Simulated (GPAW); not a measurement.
Crystal: TiAu.

```
Au Ti
1.0
     2.98648    0.00000    0.00000
    -1.49324    2.58636    0.00000
     0.00000    0.00000    4.55402
Au Ti
1 1
Direct
  0.33333 0.66667 0.50000
  0.00000 0.00000 0.00000
```

Measurements of this composition are mostly on another form, of space group No. 51.

```yaml
Program: GPAW 26.7.0
Task: relaxation of cell and atoms
Functional: PBEsol
Dispersion: D3
Potentials_or_basis: PAW data sets generated in the run's folder for this functional
Cutoff: 600 eV
Basis: pw
k_mesh: 7 × 7 × 4
Occupations: fermi-dirac, width 0.05 eV
Spin: no spin polarisation
```

At the start: pressure -11.2 GPa; volume 17.59 Å³/atom.

Question: Where does the relaxation end?

Answer: Over 8 steps the energy falls by 60.7 meV/atom and the volume is 15.96 Å³/atom (-9.3 %); space group P-6m2 (No. 187, to 0.05 Å).

Step by step:
| step | energy change (eV) | largest force (eV/Å) | pressure (GPa) | volume (Å³) |
| --- | --- | --- | --- | --- |
| 1 | 0.0000 | 0.0000 | -11.24 | 35.18 |
| 2 | -0.0539 | 0.0000 | -8.42 | 34.26 |
| 3 | -0.1045 | 0.0000 | 1.70 | 31.87 |
| 4 | -0.1088 | 0.0000 | 0.02 | 32.17 |
| 5 | -0.1122 | 0.0000 | -0.66 | 32.28 |
| 6 | -0.1204 | 0.0000 | -2.02 | 32.39 |
| 7 | -0.1217 | 0.0000 | -1.16 | 32.19 |
| 8 | -0.1215 | 0.0000 | 0.01 | 31.92 |

Final structure:
```
CELL_PARAMETERS angstrom
2.83736 0.00000 0.00000
-1.41868 2.45723 0.00000
0.00000 0.00000 4.57816
ATOMIC_POSITIONS crystal
Au 0.33333 0.66667 0.50000
Ti 0.00000 0.00000 0.00000
```

Caveat: with these Cu and Au data sets, volumes or pressures lay over 1.5 % or 2 GPa off other programs in two to four cells of ten; the real-space grid changes only in steps as the cell moves; pairwise dispersion overbinds metals, which lowers pressure and volume.

Cost: the PBEsol+D3 cell relaxation behind this (2 atoms in its input) took 85 s of wall time on one thread of Arm Neoverse V2. The host was shared with other jobs, which can slow a run.
